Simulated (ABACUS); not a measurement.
## LiB under changes of volume

One of the cells (10.775 Å³/atom); the others are scaled copies at fixed shape and fractional positions:

```
B Li
1.0
     4.00970    0.00000    0.00000
    -2.00485    3.47251    0.00000
     0.00000    0.00000    3.09538
B Li
2 2
Direct
  0.00000 0.00000 0.75000
  0.00000 0.00000 0.25000
  0.66667 0.33333 0.75000
  0.33333 0.66667 0.25000
```

The cell comes from a database or a generator and needn't be the stable form of this composition.

| Quantity | Value |
| --- | --- |
| Program | ABACUS 3.10.1 |
| Functional | PBE |
| Potentials or basis | PseudoDojo NC SR 0.4.1 PBE standard |
| Cutoff | 1034 eV |
| Density cutoff | 4136 eV |
| Basis | plane waves |
| k mesh | 8 × 8 × 9 |
| Occupations | fermi-dirac, width 0.05 eV |
| Spin | no spin polarisation |

```csv
volume (Å³/atom),energy over the lowest point (meV/atom),pressure (GPa)
10.128,14.75,6.6
10.344,7.20,4.5
10.559,2.37,2.6
10.775,?,?
10.990,0.00,-0.8
11.206,2.06,-2.3
11.421,6.05,-3.7
```

Problem. What does the run at 10.775 Å³/atom give?

Solution. Energy over the lowest point 0.04 meV/atom; pressure 0.8 GPa.

Worked out: A Birch-Murnaghan fit of order 3 (a polynomial in V^(-2/3)) to the other rows has its minimum at 10.89 Å³/atom with B0 = V·E''(V) = 82 GPa and B' = 3.3 at fixed shape and positions, which overstates the stiffness. It gives 0.04 meV/atom at 10.775 Å³/atom, against the run's 0.04, and -dE/dV = 0.9 GPa, against 0.8.

Energies are extrapolated to zero smearing.

Timing: 7 timed runs behind this (PBE equation of state; inputs of 4 atoms) took 6 to 9 s of wall time each (median 7.9 s), on 4 MPI ranks of Intel Xeon Platinum 8488C (Sapphire Rapids). Launch command: `OMP_NUM_THREADS=1 mpirun -np 4 abacus > log`. The hosts were shared with other jobs, which can slow a run.
